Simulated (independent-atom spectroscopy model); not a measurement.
Microprobe k-ratios of NdBi

Material: NdBi, density 8.851 g/cm³ (from a cell in the Crystallography Open Database). k-ratios are calculated against notional pure-element standards by Monte Carlo with 8000 tracks; absorption is included, secondary fluorescence is not, and H to Be give no line.

Beam 15 keV at normal incidence, take-off angle 40°.

```tsv
line	mass share (%)	k-ratio	k / mass fraction	escaping fraction	mean depth (nm)
Nd Lα	40.8	0.409	1.00	0.89	170
Bi Mα	59.2	0.526	0.89	0.72	200
```

Run: 0.58 s of CPU time on 1 thread of Intel(R) Xeon(R) Processor @ 2.60GHz (shared host), peak memory 0.87 GiB. The time includes the standards where they had not yet been cached.
